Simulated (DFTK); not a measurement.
The system is LaP.

```xyz
2
Lattice="0.0000 3.0125 3.0125 3.0125 0.0000 3.0125 3.0125 3.0125 0.0000" Properties=species:S:1:pos:R:3 pbc="T T T"
La    0.0000    0.0000    0.0000
P     3.0125    3.0125    3.0125
```

Base run:

- Program: DFTK 0.8.2
- Functional: PBE
- Potentials or basis: dojo.nc.sr.pbe.v0_4_1.standard.upf (PBE)
- Cutoff: 1497 eV
- k mesh: 8 × 8 × 8
- Occupations: fermi-dirac, width 0.05 eV
- Spin: no spin polarisation

Its results: band gap on the k mesh none (metal or under the smearing width); pressure 1.0 GPa.

Task: The run is repeated on the same cell with these changes: functional from PBE to PBEsol; potentials or basis from dojo.nc.sr.pbe.v0_4_1.standard.upf (PBE) to dojo.nc.sr.pbesol.v0_4_1.standard.upf (PBEsol). What comes out?

Result: Band gap on the k mesh none (metal or under the smearing width); pressure -1.8 GPa.

Time and hardware: of two timed runs behind this (inputs of 2 atoms), the shorter took 5.2 min of wall time and the longer 11 min, on one thread of Intel Xeon 6975P-C (Granite Rapids) or Intel Xeon Platinum 8259CL (Skylake/Cascade Lake). The hosts were shared, so the times are rough.
